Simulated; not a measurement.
Method: DFT PBE, scalar-relativistic, plane waves, PAW. All cells share a 420 eV cutoff and Γ-centred k meshes spaced about 0.3 Å⁻¹ or finer (0.25 for metals, 2π included). No spin polarisation.

A is a structure of KClO3 on record, a cell as deposited in COD. B is the lowest cell that a search over 35 trial structures found without seeing A, relaxed at this level.

A.

Space group P2_1/m (No. 11). a = 4.647 Å, b = 5.585 Å, c = 7.048 Å, α = 90.00°, β = 108.76°, γ = 90.00°
```json
{"atom": "K", "site": "2e", "symmetry": "m", "x": "0.8360", "y": "0.7500", "z": "0.7020"}
{"atom": "Cl", "site": "2e", "symmetry": "m", "x": "0.5690", "y": "0.7500", "z": "0.1750"}
{"atom": "O", "site": "2e", "symmetry": "m", "x": "0.2060", "y": "0.7500", "z": "0.1110"}
{"atom": "O", "site": "4f", "symmetry": "1", "x": "0.6390", "y": "0.5280", "z": "0.2780"}
```

B.

Space group R3m:H (No. 160). a = 5.803 Å, b = 5.803 Å, c = 9.385 Å, α = 90.00°, β = 90.00°, γ = 120.00°
| atom | site | symmetry | x | y | z |
| --- | --- | --- | --- | --- | --- |
| K | 3a | 3m | 0.3333 | 0.6667 | 0.7311 |
| Cl | 3a | 3m | 0.3333 | 0.6667 | 0.2309 |
| O | 9b | .m | 0.6126 | 0.8063 | 0.2913 |

**Question.** Relax A in the same way. Is it the structure of B, and which is lower?

**Answer.** The two differ. A relaxes to P2_1/m (No. 11), 13 meV/atom lower than B; its volume changes by 9.0 % to 18.89 Å³/atom. So large a change with the same bonds points to a soft framework or weak contacts, which PBE without dispersion leaves too open. The search missed it, and its leader isn't the ground state at this level.

Some types were kept out of the candidates beforehand, so the set may lack a known form.

Run times: 3 of the runs behind this (PBE cell relaxation; inputs of 5 to 10 atoms) took 61 s to 3.1 min of wall time each, on one thread of Arm Neoverse V1. Launch command: `dft run input.yaml --threads 1 --pin off --max-ram 2560MiB --backend cpu --events-out ev --progress --plain --runs-dir out`. The hosts were shared with other jobs. The program was a development build.
